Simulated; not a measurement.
A run of the program:

The input input.yaml:

```yaml
crystal:
  lattice:
    - [2.7789296501, 0.0, 0.0]
    - [0.0, 2.7789296501, 0.0]
    - [0.0, 0.0, 3.56]
  atoms:
    - { symbol: Rh, position: [0.5, 0.5, 0.5], spin: 0.6 }
    - { symbol: Mn, position: [0.0, 0.0, 0.0], spin: 4.0 }
hamiltonian:
  xc: blyp
  pseudopotentials: { kind: paw }
  dispersion: d4
magnetization:
  spin_polarized: true
kpoints:
  mp_grid: { grid: [10, 10, 8] }
scf:
  occupations: { method: fermi_dirac, width: 0.05 }
output:
  forces: true
  stress: true
  eigenvalues: true
relax:
  f_tol: 0.01
  max_steps: 40
  cell: { stress_tol: 0.05 }
```

Potentials or basis: built-in PAW.

Command:

```sh
$ dft run input.yaml --threads 2 --pin off --max-ram 5632MiB --backend cpu --events-out ev --progress --plain --runs-dir out
```

Hardware: 2 threads of Arm Neoverse V1 (shared host).

Q: Estimate the wall time of this run.

A: Wall time 66 s on 2 threads of Arm Neoverse V1, on a shared host, peak memory 0.43 GiB. Counts: scf iterations 99, plane waves 515, k points 105, bands 23, ion steps 10.
